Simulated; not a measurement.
Is this SiTe2 structure stable?

It was relaxed at this level from a Materials Project cell.

The calculation used an electronic-structure code, DFT PBE, scalar-relativistic, plane waves, PAW. Plane waves to 420 eV, a 12×12×8 mesh through Γ for the 3-atom cell and 0.10 eV Gaussian smearing; no spin polarisation.

```cif
data_structure
_symmetry_space_group_name_H-M 'P 1'
_symmetry_Int_Tables_number 1
_cell_length_a 3.7969
_cell_length_b 3.7969
_cell_length_c 7.2960
_cell_angle_alpha 90.000
_cell_angle_beta 90.000
_cell_angle_gamma 120.000
_cell_volume 91.09
loop_
_atom_site_label
_atom_site_type_symbol
_atom_site_fract_x
_atom_site_fract_y
_atom_site_fract_z
_atom_site_occupancy
Si1 Si 0.00000 0.00000 0.00000 1
Te1 Te 0.33333 0.66667 0.77689 1
Te2 Te 0.66667 0.33333 0.22311 1
```

The zero of energy is the elements' standard structures at the same level; no fitted shifts are applied.

Question: These tests were run: energy against the elements; phonons on a 2×2×1 q mesh; elastic tensor. What do they show?

Answer:

```csv
test,result
energy against the elements,+0.05 eV/atom
phonons on a 2×2×1 q mesh,no imaginary mode on the mesh
elastic tensor,least eigenvalue 2 GPa
```

It fails one test: energy against the elements. It may still be a metastable minimum. Undecided within the accuracy: elastic tensor.

No dispersion correction is applied, so the spacing and binding between layers, chains or molecules are poorly described. These runs have no spin–orbit coupling, which can matter for Te. The reference form of Te is held partly by dispersion forces, which this level lacks. The run for the phonons used a 12×12×8 k mesh and Fermi–Dirac smearing of 0.15 eV. The run for the elastic tensor used a 12×12×8 k mesh and Fermi–Dirac smearing of 0.15 eV.

Wall times, where recorded: PBE single point (3 atoms), 4.5 s; PBE cell relaxation (3 atoms), 2.6 min; PBE phonon run, 10 min. They ran on one thread of Intel Xeon Platinum 8259CL (Skylake/Cascade Lake). Launch command: `dft run input.yaml --threads 1 --pin off --max-ram 2560MiB --backend cpu --events-out ev --progress --plain --runs-dir out`. This isn't a like-for-like benchmark. The hosts were shared with other jobs. The program was a development build.
